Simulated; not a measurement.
Ag₃Au: phonon entropy and phonon heat capacity against temperature

Results calculated with an electronic-structure code, not measured. Harmonic vibrational free energy, entropy and heat capacity at constant volume, per atom, from the force constants of a q mesh, imaginary modes left out; plane waves with PAW datasets, Gamma-centred k mesh.

Structure of every row (space group Pm-3m, No. 221):
```
CELL_PARAMETERS angstrom
4.17500 0.00000 0.00000
0.00000 4.17500 0.00000
0.00000 0.00000 4.17500
ATOMIC_POSITIONS crystal
Ag 0.50000 0.00000 0.50000
Ag 0.00000 0.50000 0.50000
Ag 0.50000 0.50000 0.00000
Au 0.00000 0.00000 0.00000
```

Settings of every row: functional PBE; dispersion none; spin none; wave cutoff 420 eV; k mesh 10x10x10; occupations fermi dirac; smearing width 0.15 eV; volume over rest 1.02; phonon method linear response; q mesh 2x2x2.

Limits: coarse q mesh; metal sensitive to the k mesh; no spin-orbit coupling, which can matter with elements this heavy; the cell comes from a prototype or a list of computed structures and needn't be the stable phase.

| row | temperature (K) | phonon entropy (kB/atom) | phonon heat capacity (kB/atom) | phonon free energy (meV/atom) |
| --- | --- | --- | --- | --- |
| 1 | 200 | 4.455 | 2.88 | -23 |
| 2 | 300 | 5.637 | 2.946 | -66.8 |
| 3 | 400 | 6.489 | 2.969 | -119.2 |
| 4 | 500 | ? | ? | ? |
| 5 | 600 | 7.696 | 2.986 | -242.1 |
| 6 | 700 | 8.157 | 2.99 | -310.5 |
| 7 | 800 | 8.556 | 2.992 | -382.5 |
| 8 | 900 | 8.909 | 2.994 | -457.8 |
| 9 | 1000 | 9.224 | 2.995 | -536 |

Question: what phonon entropy and phonon heat capacity should row 4 give?

Worked fit of phonon entropy. Entropy rises as the heat capacity times the change of ln T, so take t = ln(T / 300 K). The shown rows have t = -0.4055, 0, 0.2877, 0.6931, 0.8473, 0.9808, 1.0986, 1.204. Least squares give phonon entropy = 5.6408 + 2.94155 × t + 0.03035 × t² kB/atom; a straight line predicts inner rows, each left out in turn, worse (root mean square 0.0074 against 0.0028 kB/atom). The rows lie off it by 0.002, -0.004, -0.001, 0.002, 0.002, 0.001, 0.000, -0.002, a smooth pattern that one more power would take up: the form is only approximate. The slope at t = 0, 2.94 kB/atom, estimates the heat capacity at 300 K. The withheld row has t = 0.5108, so the fit gives 5.6408 + 2.94155 × (0.5108) + 0.03035 × (0.5108)² = 7.151 kB/atom.

The calculation gave 7.152 kB/atom. The fit lies 0.001 kB/atom (0.021 % of the column's range) below it, one unit of the last digit.

Worked fit of phonon heat capacity. At high temperature a harmonic heat capacity falls short of its limit by a term in 1/T², so take t = (100 K / T)². The shown rows have t = 0.25, 0.11111, 0.0625, 0.02778, 0.02041, 0.01562, 0.01235, 0.01. Their means are 0.063721 and 2.969 kB/atom; the sums about the means are S_tt = 0.04795 and S_ty = -0.02298, whose ratio is the slope. Least squares give phonon heat capacity = 2.9995 − 0.4791 × t kB/atom. The rows lie off it by 0.000, 0.000, -0.001, 0.000, 0.000, 0.000, 0.000, 0.000. The constant, 2.9995 kB/atom, is to be held against the harmonic limit of 3 k_B an atom. The withheld row has t = 0.04, so the fit gives 2.9995 − 0.4791 × (0.04) = 2.980 kB/atom.

The calculation gave 2.98 kB/atom. The fit meets it to the printed digit.

The other values of row 4: phonon free energy -178.1 meV/atom.

The PBE phonon run behind this took 14 min of wall time on 2 threads of AMD EPYC 7R43 (Zen 3), with a peak memory of 1.8 GiB. Command: `dft run input.yaml --threads 2 --pin off --max-ram 6144MiB --backend cpu --events-out ev --progress --plain --runs-dir out`. The host was shared, and the program was a development build.
